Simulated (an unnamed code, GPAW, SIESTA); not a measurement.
# TiRh3: programs and potentials compared

```
Rh Ti
1.0
     3.82200    0.00000    0.00000
     0.00000    3.82200    0.00000
     0.00000    0.00000    3.82200
Rh Ti
3 1
Direct
  0.50000 0.50000 0.00000
  0.50000 0.00000 0.50000
  0.00000 0.50000 0.50000
  0.00000 0.00000 0.00000
```

Alike in all runs: task band structure; functional PBEsol; k mesh 7 × 7 × 7; occupations fermi-dirac, width 0.05 eV; no spin polarisation; no spin-orbit coupling. Pressure is positive in compression and, in plane waves, holds the error of the finite cutoff.

| program and potentials | plane-wave cutoff (eV) | notes | pressure (GPa) |
| --- | --- | --- | --- |
| unnamed code, all-electron LAPW, scalar-relativistic | - | - | -4.27 |
| SIESTA, files PseudoDojo sr-pbesol-0.4.1-standard, DZP (energy shift 0.003 Ry; two zetas on semicore shells) | - | atomic basis; 15.75 valence electrons an atom on average | -1.67 |
| GPAW, PAW data sets generated for this functional | 600 | 14.25 valence electrons an atom on average | -2.76 |

The pressure spans -4.27 (unnamed code, all-electron LAPW, scalar-relativistic) to -1.67 GPa (SIESTA, files PseudoDojo sr-pbesol-0.4.1-standard, DZP (energy shift 0.003 Ry; two zetas on semicore shells)), with all-electron results at -4.27. Rows in atomic bases carry the error of their basis and grid, which can be large.

The functional is the same throughout but for its coding, so the spread measures potentials, basis and numerics; runs on potential files found faulty are left out.

Wall-clock times with 4 atoms in the input: PBEsol band structure in the unnamed code, 20 s on 2 threads of AMD EPYC 7R43 (Zen 3). Each time covers all that its run computed. The hosts were shared with other jobs. The unnamed code was a development build.
